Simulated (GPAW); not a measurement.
# ZrB2 (P6/mmm) in GPAW: a series of runs, part 2 of 2

GPAW 26.7.0. The steps go on from the part before.

### Step 4. Relaxation of cell and atoms, PBEsol, target pressure 5 GPa, at which the enthalpy is minimised

Input file run.py:

```python
from ase import Atoms
from ase.filters import FrechetCellFilter
from ase.io import write
from ase.optimize import BFGS
from ase.units import GPa
from gpaw import GPAW, PW, setup_paths

setup_paths.insert(0, '.')

atoms = Atoms(['Zr', 'B', 'B'],
              cell=[[3.17, 0.0, 0.0],
                    [-1.585, 2.74530053, 0.0],
                    [0.0, 0.0, 3.533]],
              scaled_positions=[[0.0, 0.0, 0.0],
                                [0.6666666667, 0.3333333333, 0.5],
                                [0.3333333333, 0.6666666667, 0.5]],
              pbc=True)

calc = GPAW(mode=PW(800),
            xc='PBEsol',
            kpts={'size': (7, 7, 6), 'gamma': True},
            occupations={'name': 'fermi-dirac', 'width': 0.05},
            nbands=20,
            convergence={'density': 1e-05, 'forces': 0.0001},
            maxiter=150,
            txt='gpaw.txt')
atoms.calc = calc
opt = BFGS(FrechetCellFilter(atoms, scalar_pressure=5 * GPa), trajectory='relax.traj', logfile='-')
done = opt.run(fmax=0.02, steps=60)
calc.write('gs.gpw')
write('result.traj', atoms)
print('Converged:', done)
print('Cell:', atoms.cell.cellpar().round(4))
print('Volume:', round(atoms.get_volume(), 4))
print(atoms.get_scaled_positions().round(5))
```

Potentials or basis: PAW data sets generated in the run's folder for this functional, pw.

Run with:

```console
$ gpaw-setup -f PBEsol B Zr
$ OMP_NUM_THREADS=1 python run.py
```

gpaw.txt:

```text
__  _  _
 | _ |_)|_||  |
 |__||  | ||/\| - 26.7.0

Input parameters:
  mode=PW(ecut=800.0),
  convergence={'density': 1e-05, 'forces': 0.0001},
  kpts=MonkhorstPack(size=(7, 7, 6), gamma=True),
  maxiter=150,
  nbands=20,
  occupations=Occupations(name='fermi-dirac', width=0.05),
  xc=XC(name='PBEsol')

Diagonalizing LCAO Hamiltonian
Converting LCAO to pw mode

         B  B

       Zr

Atoms  # Å, Bohr magnetons
|   | symbol |         x |        y |        z |    initial magnetic moments |
|---|--------|-----------|----------|----------|-----------------------------|
| 0 |     Zr |  0.000000 | 0.000000 | 0.000000 | ( 0.0000,  0.0000,  0.0000) |
| 1 |      B |  1.585000 | 0.915100 | 1.766500 | ( 0.0000,  0.0000,  0.0000) |
| 2 |      B | -0.000000 | 1.830200 | 1.766500 | ( 0.0000,  0.0000,  0.0000) |
[... 225 lines left out ...]
No gap
No difference between direct/indirect transitions

Stress tensor  # eV/Ang^3
|         x |         y |        z |
|-----------|-----------|----------|
|  0.027807 | -0.000000 | 0.000000 |
| -0.000000 |  0.027807 | 0.000000 |
|  0.000000 |  0.000000 | 0.034850 |

Forces  # eV/Ang
|        x |        y |       z |
|----------|----------|---------|
|  0.00000 |  0.00000 | 0.00000 |  # Zr   0
| -0.00000 |  0.00000 | 0.00000 |  # B    1
|  0.00000 | -0.00000 | 0.00000 |  # B    2
[... 237 lines left out ...]
No gap
No difference between direct/indirect transitions

Stress tensor  # eV/Ang^3
|        x |        y |        z |
|----------|----------|----------|
| 0.014376 | 0.000000 | 0.000000 |
| 0.000000 | 0.014376 | 0.000000 |
| 0.000000 | 0.000000 | 0.022052 |

Forces  # eV/Ang
|        x |        y |       z |
|----------|----------|---------|
|  0.00000 |  0.00000 | 0.00000 |  # Zr   0
|  0.00000 | -0.00000 | 0.00000 |  # B    1
| -0.00000 |  0.00000 | 0.00000 |  # B    2
[... 7 lines left out ...]
Atoms  # Å, Bohr magnetons
|   | symbol |         x |        y |        z |    initial magnetic moments |
|---|--------|-----------|----------|----------|-----------------------------|
| 0 |     Zr |  0.000000 | 0.000000 | 0.000000 | ( 0.0000,  0.0000,  0.0000) |
| 1 |      B |  1.564769 | 0.903420 | 1.740432 | ( 0.0000,  0.0000,  0.0000) |
| 2 |      B | -0.000000 | 1.806840 | 1.740432 | ( 0.0000,  0.0000,  0.0000) |

Unit cell  # Å
| periodic |         x |         y |        z |  lengths |     angles |
|----------|-----------|-----------|----------|----------|------------|
|      yes |  3.129538 | -0.000000 | 0.000000 | 3.129538 |  90.000000 |
|      yes | -1.564769 |  2.710260 | 0.000000 | 3.129538 |  90.000000 |
|      yes |  0.000000 | -0.000000 | 3.480863 | 3.480863 | 120.000000 |

Number of symmetries: 24
Symmetry operations  # r_c * U_cc + t_c -> r_c
|    | kind |            matrix            |
|----|------|------------------------------|
|  0 |  σ   |  1, 1, 0,  0,-1, 0,  0, 0, 1 |
|  1 |  C2  |  1, 1, 0,  0,-1, 0,  0, 0,-1 |
|  2 |  C6  |  1, 1, 0, -1, 0, 0,  0, 0, 1 |
|  3 |  S6  |  1, 1, 0, -1, 0, 0,  0, 0,-1 |
|  4 |  E   |  1, 0, 0,  0, 1, 0,  0, 0, 1 |
|  5 |  σ   |  1, 0, 0,  0, 1, 0,  0, 0,-1 |
|  6 |  σ   |  1, 0, 0, -1,-1, 0,  0, 0, 1 |
|  7 |  C2  |  1, 0, 0, -1,-1, 0,  0, 0,-1 |
|  8 |  σ   |  0, 1, 0,  1, 0, 0,  0, 0, 1 |
[... 226 lines left out ...]
Atoms  # Å, Bohr magnetons
|   | symbol |         x |        y |        z |    initial magnetic moments |
|---|--------|-----------|----------|----------|-----------------------------|
| 0 |     Zr |  0.000000 | 0.000000 | 0.000000 | ( 0.0000,  0.0000,  0.0000) |
| 1 |      B |  1.565532 | 0.903860 | 1.740680 | ( 0.0000,  0.0000,  0.0000) |
| 2 |      B | -0.000000 | 1.807721 | 1.740680 | ( 0.0000,  0.0000,  0.0000) |

Unit cell  # Å
| periodic |         x |         y |         z |  lengths |     angles |
|----------|-----------|-----------|-----------|----------|------------|
|      yes |  3.131064 |  0.000000 |  0.000000 | 3.131064 |  90.000000 |
|      yes | -1.565532 |  2.711581 | -0.000000 | 3.131064 |  90.000000 |
|      yes |  0.000000 | -0.000000 |  3.481361 | 3.481361 | 120.000000 |

Number of symmetries: 24
Symmetry operations  # r_c * U_cc + t_c -> r_c
|    | kind |            matrix            |
|----|------|------------------------------|
|  0 |  σ   |  1, 1, 0,  0,-1, 0,  0, 0, 1 |
|  1 |  C2  |  1, 1, 0,  0,-1, 0,  0, 0,-1 |
|  2 |  C6  |  1, 1, 0, -1, 0, 0,  0, 0, 1 |
|  3 |  S6  |  1, 1, 0, -1, 0, 0,  0, 0,-1 |
|  4 |  E   |  1, 0, 0,  0, 1, 0,  0, 0, 1 |
|  5 |  σ   |  1, 0, 0,  0, 1, 0,  0, 0,-1 |
|  6 |  σ   |  1, 0, 0, -1,-1, 0,  0, 0, 1 |
|  7 |  C2  |  1, 0, 0, -1,-1, 0,  0, 0,-1 |
|  8 |  σ   |  0, 1, 0,  1, 0, 0,  0, 0, 1 |
[... 149 lines left out ...]
SCF iterations
|iter     | |      energy | eigst |  dens |force |
|---------|-|-------------|-------|-------|------|
|iter:   1| |  -25.413535 | -3.54 |       |      |
|iter:   2| |  -25.413528 | -5.68 | -3.36 |      |
|iter:   3| |  -25.413501c| -5.73 | -3.39 |      |
|iter:   4| |  -25.413501c| -7.18 | -4.02 |      |
|iter:   5| |  -25.413502c| -8.17c| -4.44 |      |
|iter:   6| |  -25.413502c| -8.59c| -4.78 |      |
|iter:   7| |  -25.413502c| -9.72c| -5.76c|      |
|iter:   8| |  -25.413502c|-10.50c| -6.38c|-16.32c|

Converged in 8 steps
Energy contributions relative to reference atoms: (reference = -99169.565572)

Energy contributions:
  Kinetic:          22.578525
  Coulomb:         -20.485299
  Zero:              0.392295
  External:          0.000000
  Xc:              -27.897629
  Entropy:          -0.002787
  Spinorbit:         0.000000
  ----------------------------
  Free energy:     -25.414895
  Extrapolated:    -25.413502
[... 50 lines left out ...]
Atoms  # Å, Bohr magnetons
|   | symbol |         x |        y |        z |    initial magnetic moments |
|---|--------|-----------|----------|----------|-----------------------------|
| 0 |     Zr | -0.000000 | 0.000000 | 0.000000 | ( 0.0000,  0.0000,  0.0000) |
| 1 |      B |  1.566412 | 0.904368 | 1.740043 | ( 0.0000,  0.0000,  0.0000) |
| 2 |      B | -0.000000 | 1.808736 | 1.740043 | ( 0.0000,  0.0000,  0.0000) |

Unit cell  # Å
| periodic |         x |        y |         z |  lengths |     angles |
|----------|-----------|----------|-----------|----------|------------|
|      yes |  3.132823 | 0.000000 | -0.000000 | 3.132823 |  90.000000 |
|      yes | -1.566412 | 2.713104 |  0.000000 | 3.132823 |  90.000000 |
|      yes |  0.000000 | 0.000000 |  3.480086 | 3.480086 | 120.000000 |

Number of symmetries: 24
Symmetry operations  # r_c * U_cc + t_c -> r_c
|    | kind |            matrix            |
|----|------|------------------------------|
|  0 |  σ   |  1, 1, 0,  0,-1, 0,  0, 0, 1 |
|  1 |  C2  |  1, 1, 0,  0,-1, 0,  0, 0,-1 |
|  2 |  C6  |  1, 1, 0, -1, 0, 0,  0, 0, 1 |
|  3 |  S6  |  1, 1, 0, -1, 0, 0,  0, 0,-1 |
|  4 |  E   |  1, 0, 0,  0, 1, 0,  0, 0, 1 |
|  5 |  σ   |  1, 0, 0,  0, 1, 0,  0, 0,-1 |
|  6 |  σ   |  1, 0, 0, -1,-1, 0,  0, 0, 1 |
|  7 |  C2  |  1, 0, 0, -1,-1, 0,  0, 0,-1 |
|  8 |  σ   |  0, 1, 0,  1, 0, 0,  0, 0, 1 |
[... 224 lines left out ...]
Atoms  # Å, Bohr magnetons
|   | symbol |         x |        y |        z |    initial magnetic moments |
|---|--------|-----------|----------|----------|-----------------------------|
| 0 |     Zr |  0.000000 | 0.000000 | 0.000000 | ( 0.0000,  0.0000,  0.0000) |
| 1 |      B |  1.567350 | 0.904910 | 1.738218 | ( 0.0000,  0.0000,  0.0000) |
| 2 |      B | -0.000000 | 1.809820 | 1.738218 | ( 0.0000,  0.0000,  0.0000) |

Unit cell  # Å
| periodic |         x |         y |         z |  lengths |     angles |
|----------|-----------|-----------|-----------|----------|------------|
|      yes |  3.134701 |  0.000000 |  0.000000 | 3.134701 |  90.000000 |
|      yes | -1.567350 |  2.714731 | -0.000000 | 3.134701 |  90.000000 |
|      yes | -0.000000 | -0.000000 |  3.476437 | 3.476437 | 120.000000 |

Number of symmetries: 24
Symmetry operations  # r_c * U_cc + t_c -> r_c
|    | kind |            matrix            |
|----|------|------------------------------|
|  0 |  σ   |  1, 1, 0,  0,-1, 0,  0, 0, 1 |
|  1 |  C2  |  1, 1, 0,  0,-1, 0,  0, 0,-1 |
|  2 |  C6  |  1, 1, 0, -1, 0, 0,  0, 0, 1 |
|  3 |  S6  |  1, 1, 0, -1, 0, 0,  0, 0,-1 |
|  4 |  E   |  1, 0, 0,  0, 1, 0,  0, 0, 1 |
|  5 |  σ   |  1, 0, 0,  0, 1, 0,  0, 0,-1 |
|  6 |  σ   |  1, 0, 0, -1,-1, 0,  0, 0, 1 |
|  7 |  C2  |  1, 0, 0, -1,-1, 0,  0, 0,-1 |
|  8 |  σ   |  0, 1, 0,  1, 0, 0,  0, 0, 1 |
[... 205 lines left out ...]
Stress tensor  # eV/Ang^3
|         x |         y |         z |
|-----------|-----------|-----------|
| -0.030306 | -0.000000 |  0.000000 |
| -0.000000 | -0.030306 |  0.000000 |
|  0.000000 |  0.000000 | -0.028436 |

Forces  # eV/Ang
|       x |        y |       z |
|---------|----------|---------|
| 0.00000 |  0.00000 | 0.00000 |  # Zr   0
| 0.00000 | -0.00000 | 0.00000 |  # B    1
| 0.00000 |  0.00000 | 0.00000 |  # B    2

Interpolating wave functions to new cell
[... 236 lines left out ...]
Stress tensor  # eV/Ang^3
|         x |         y |         z |
|-----------|-----------|-----------|
| -0.030559 | -0.000000 |  0.000000 |
| -0.000000 | -0.030559 |  0.000000 |
|  0.000000 |  0.000000 | -0.030464 |

Forces  # eV/Ang
|       x |        y |       z |
|---------|----------|---------|
| 0.00000 |  0.00000 | 0.00000 |  # Zr   0
| 0.00000 | -0.00000 | 0.00000 |  # B    1
| 0.00000 |  0.00000 | 0.00000 |  # B    2

# Writing to gs.gpw (mode='')
```

Results:

```
Free energy                                            : -25.4155 eV
Relaxed volume                                         : 9.86 Å³/atom
Relaxed cell                                           : a = 3.135 Å, b = 3.135 Å, c = 3.474 Å, α = 90.00°, β = 90.00°, γ = 120.00°
Space group after relaxing (to 0.05 Å)                 : P6/mmm (No. 191)
Energy change on relaxing (the enthalpy is what falls) : +0.0 meV/atom
Ionic steps                                            : 7
Pressure after relaxing                                : 4.9 GPa
Band gap on the k mesh                                 : none (metal or under the smearing width)
```

Final structure:
```yaml
crystal:
  lattice:
    - [3.13501, 0.00000, 0.00000]
    - [-1.56750, 2.71499, 0.00000]
    - [0.00000, 0.00000, 3.47387]
  atoms:
    - { symbol: Zr, position: [0.00000, 0.00000, 0.00000] }
    - { symbol: B, position: [0.66667, 0.33333, 0.50000] }
    - { symbol: B, position: [0.33333, 0.66667, 0.50000] }
```

Levels at points of the mesh, in eV from the Fermi level:
```
           k point  band 7  band 8  band 9  band 10  band 11  band 12
(0.00, 0.00, 0.00)   -2.54   -2.49   -2.06     3.76     3.76     4.63
(0.00, 0.00, 0.50)   -0.79   -0.79    0.47     0.47     0.99     0.99
```

Caveat: the real-space grid changes only in steps as the cell moves.

### Step 5. Relaxation of cell and atoms, PBEsol, target pressure 10 GPa, at which the enthalpy is minimised

run.py, as its differences from that of step 4:

```diff
@@ -27,3 +27,3 @@
 atoms.calc = calc
-opt = BFGS(FrechetCellFilter(atoms, scalar_pressure=5 * GPa), trajectory='relax.traj', logfile='-')
+opt = BFGS(FrechetCellFilter(atoms, scalar_pressure=10 * GPa), trajectory='relax.traj', logfile='-')
 done = opt.run(fmax=0.02, steps=60)
```

Potentials or basis: PAW data sets generated in the run's folder for this functional, pw.

Run with:

```console
$ gpaw-setup -f PBEsol B Zr
$ OMP_NUM_THREADS=1 python run.py
```

gpaw.txt:

```text
__  _  _
 | _ |_)|_||  |
 |__||  | ||/\| - 26.7.0

Input parameters:
  mode=PW(ecut=800.0),
  convergence={'density': 1e-05, 'forces': 0.0001},
  kpts=MonkhorstPack(size=(7, 7, 6), gamma=True),
  maxiter=150,
  nbands=20,
  occupations=Occupations(name='fermi-dirac', width=0.05),
  xc=XC(name='PBEsol')

Diagonalizing LCAO Hamiltonian
Converting LCAO to pw mode

         B  B

       Zr

Atoms  # Å, Bohr magnetons
|   | symbol |         x |        y |        z |    initial magnetic moments |
|---|--------|-----------|----------|----------|-----------------------------|
| 0 |     Zr |  0.000000 | 0.000000 | 0.000000 | ( 0.0000,  0.0000,  0.0000) |
[... 493 lines left out ...]
|  0.00000 |  0.00000 | 0.00000 |  # Zr   0
|  0.00000 | -0.00000 | 0.00000 |  # B    1
| -0.00000 |  0.00000 | 0.00000 |  # B    2
[... 261 lines left out ...]
Atoms  # Å, Bohr magnetons
|   | symbol |         x |         y |        z |    initial magnetic moments |
|---|--------|-----------|-----------|----------|-----------------------------|
| 0 |     Zr |  0.000000 | -0.000000 | 0.000000 | ( 0.0000,  0.0000,  0.0000) |
| 1 |      B |  1.556356 |  0.898562 | 1.730203 | ( 0.0000,  0.0000,  0.0000) |
| 2 |      B | -0.000000 |  1.797125 | 1.730203 | ( 0.0000,  0.0000,  0.0000) |

Unit cell  # Å
| periodic |         x |        y |         z |  lengths |     angles |
|----------|-----------|----------|-----------|----------|------------|
|      yes |  3.112711 | 0.000000 |  0.000000 | 3.112711 |  90.000000 |
|      yes | -1.556356 | 2.695687 | -0.000000 | 3.112711 |  90.000000 |
|      yes |  0.000000 | 0.000000 |  3.460406 | 3.460406 | 120.000000 |

Number of symmetries: 24
Symmetry operations  # r_c * U_cc + t_c -> r_c
|    | kind |            matrix            |
|----|------|------------------------------|
|  0 |  σ   |  1, 1, 0,  0,-1, 0,  0, 0, 1 |
|  1 |  C2  |  1, 1, 0,  0,-1, 0,  0, 0,-1 |
|  2 |  C6  |  1, 1, 0, -1, 0, 0,  0, 0, 1 |
|  3 |  S6  |  1, 1, 0, -1, 0, 0,  0, 0,-1 |
|  4 |  E   |  1, 0, 0,  0, 1, 0,  0, 0, 1 |
|  5 |  σ   |  1, 0, 0,  0, 1, 0,  0, 0,-1 |
|  6 |  σ   |  1, 0, 0, -1,-1, 0,  0, 0, 1 |
|  7 |  C2  |  1, 0, 0, -1,-1, 0,  0, 0,-1 |
|  8 |  σ   |  0, 1, 0,  1, 0, 0,  0, 0, 1 |
[... 966 lines left out ...]
Forces  # eV/Ang
|        x |        y |       z |
|----------|----------|---------|
| -0.00000 |  0.00000 | 0.00000 |  # Zr   0
|  0.00000 | -0.00000 | 0.00000 |  # B    1
|  0.00000 |  0.00000 | 0.00000 |  # B    2

# Writing to gs.gpw (mode='')
```

stdout:

```text
Step          Energy          fmax
BFGS:    0      -23.496583        0.996843
BFGS:    1      -23.530321        0.788593
BFGS:    2      -23.577254        0.077526
BFGS:    3      -23.577588        0.062030
BFGS:    4      -23.577727        0.061356
BFGS:    5      -23.577982        0.031214
BFGS:    6      -23.577997        0.008724
Converged: True
Cell: [  3.1174   3.1174   3.4511  90.      90.     120.    ]
Volume: 29.0447
[[0.      0.      0.     ]
 [0.66667 0.33333 0.5    ]
 [0.33333 0.66667 0.5    ]]
```

What came out:

* Free energy: -25.3908 eV
* Relaxed volume: 9.68 Å³/atom
* Relaxed cell: a = 3.117 Å, b = 3.117 Å, c = 3.451 Å, α = 90.00°, β = 90.00°, γ = 120.00°
* Space group after relaxing (to 0.05 Å): P6/mmm (No. 191)
* Energy change on relaxing (the enthalpy is what falls): +8.2 meV/atom
* Ionic steps: 7
* Pressure after relaxing: 9.9 GPa
* Band gap on the k mesh: none (metal or under the smearing width)

Step by step:
| step | energy change (eV) | largest force (eV/Å) | pressure (GPa) | volume (Å³) |
| --- | --- | --- | --- | --- |
| 1 | 0.0000 | 0.0000 | -4.83 | 30.75 |
| 2 | -0.0079 | 0.0000 | -1.60 | 30.33 |
| 3 | 0.0302 | 0.0000 | 10.70 | 28.97 |
| 4 | 0.0257 | 0.0000 | 10.02 | 29.04 |
| 5 | 0.0245 | 0.0000 | 9.85 | 29.05 |
| 6 | 0.0237 | 0.0000 | 9.71 | 29.06 |
| 7 | 0.0247 | 0.0000 | 9.87 | 29.04 |

Final structure:
```cif
data_structure
_symmetry_space_group_name_H-M 'P 1'
_symmetry_Int_Tables_number 1
_cell_length_a 3.1174
_cell_length_b 3.1174
_cell_length_c 3.4511
_cell_angle_alpha 90.000
_cell_angle_beta 90.000
_cell_angle_gamma 120.000
_cell_volume 29.04
loop_
_atom_site_label
_atom_site_type_symbol
_atom_site_fract_x
_atom_site_fract_y
_atom_site_fract_z
_atom_site_occupancy
Zr1 Zr 0.00000 0.00000 0.00000 1
B1 B 0.66667 0.33333 0.50000 1
B2 B 0.33333 0.66667 0.50000 1
```

Caveat: the real-space grid changes only in steps as the cell moves.

### Step 6. Relaxation of cell and atoms, PBEsol, target pressure 20 GPa, at which the enthalpy is minimised

run.py, as its differences from that of step 5:

```diff
@@ -27,3 +27,3 @@
 atoms.calc = calc
-opt = BFGS(FrechetCellFilter(atoms, scalar_pressure=10 * GPa), trajectory='relax.traj', logfile='-')
+opt = BFGS(FrechetCellFilter(atoms, scalar_pressure=20 * GPa), trajectory='relax.traj', logfile='-')
 done = opt.run(fmax=0.02, steps=60)
```

Potentials or basis: PAW data sets generated in the run's folder for this functional, pw.

Run with:

```console
$ gpaw-setup -f PBEsol B Zr
$ OMP_NUM_THREADS=1 python run.py
```

It converged, with:

```yaml
Free_energy: -25.3032 eV
Relaxed_volume: 9.37 Å³/atom
Relaxed_cell: a = 3.085 Å, b = 3.085 Å, c = 3.410 Å, α = 90.00°, β = 90.00°, γ = 120.00°
Space_group_after_relaxing_to_0.05_Å: P6/mmm (No. 191)
Energy_change_on_relaxing_the_enthalpy_is_what_falls: +37.5 meV/atom
Ionic_steps: 6
Pressure_after_relaxing: 19.9 GPa
Band_gap_on_the_k_mesh: none (metal or under the smearing width)
```

Step by step:
```
step  energy change (eV)  largest force (eV/Å)  pressure (GPa)  volume (Å³)
   1              0.0000                0.0000           -4.83        30.75
   2             -0.0084                0.0000            0.67        30.06
   3              0.1327                0.0000           21.75        27.96
   4              0.1125                0.0000           19.94        28.11
   5              0.1117                0.0000           19.88        28.12
   6              0.1124                0.0000           19.94        28.11
```

Final structure:
```yaml
crystal:
  lattice:
    - [3.08508, 0.00000, 0.00000]
    - [-1.54254, 2.67176, 0.00000]
    - [0.00000, 0.00000, 3.41009]
  atoms:
    - { symbol: Zr, position: [0.00000, 0.00000, 0.00000] }
    - { symbol: B, position: [0.66667, 0.33333, 0.50000] }
    - { symbol: B, position: [0.33333, 0.66667, 0.50000] }
```

Levels at points of the mesh, in eV from the Fermi level:
```
           k point  band 7  band 8  band 9  band 10  band 11  band 12
(0.00, 0.00, 0.00)   -2.66   -2.60   -1.99     4.01     4.01     4.93
(0.00, 0.00, 0.50)   -0.81   -0.81    0.46     0.46     1.04     1.04
```

Caveat: the real-space grid changes only in steps as the cell moves.

### Step 7. The reference run

An earlier run on the cell as given: functional PBEsol; potentials or basis PAW data sets generated in the run's folder for this functional; cutoff 800 eV; basis pw; k mesh 10 × 10 × 8; occupations fermi-dirac, width 0.05 eV; no spin polarisation.

* Pressure: -4.8 GPa
* Band gap on the k mesh: none (metal or under the smearing width)

### Step 8. Summary

| task | cell | k mesh | optimizer | fmax | max steps | convergence | target pressure | gap on the mesh (eV) | pressure (GPa) |
| --- | --- | --- | --- | --- | --- | --- | --- | --- | --- |
| relaxation of cell and atoms | relaxed | 7 × 7 × 6 | BFGS | 0.02 eV/Å | 60 | density=1e-05 forces=0.0001 | - | none | -0.1 |
| relaxation of cell and atoms | relaxed to 2 GPa | 7 × 7 × 6 | BFGS | 0.02 eV/Å | 60 | density=1e-05 forces=0.0001 | 2 GPa | none | 1.9 |
| relaxation of cell and atoms | relaxed to 5 GPa | 7 × 7 × 6 | BFGS | 0.02 eV/Å | 60 | density=1e-05 forces=0.0001 | 5 GPa | none | 4.9 |
| relaxation of cell and atoms | relaxed to 10 GPa | 7 × 7 × 6 | BFGS | 0.02 eV/Å | 60 | density=1e-05 forces=0.0001 | 10 GPa | none | 9.9 |
| relaxation of cell and atoms | relaxed to 20 GPa | 7 × 7 × 6 | BFGS | 0.02 eV/Å | 60 | density=1e-05 forces=0.0001 | 20 GPa | none | 19.9 |
| single point | as given | 10 × 10 × 8 | - | - | - | - | - | none | -4.8 |

Alike in all rows: level PBEsol; potentials or basis PAW data sets generated in the run's folder for this functional, pw; no spin polarisation; cutoff (eV) 800; smearing fermi-dirac 0.05 eV.

Caveats: the real-space grid changes only in steps as the cell moves (some runs).

Absolute energies hang on the potentials; compare differences alone.
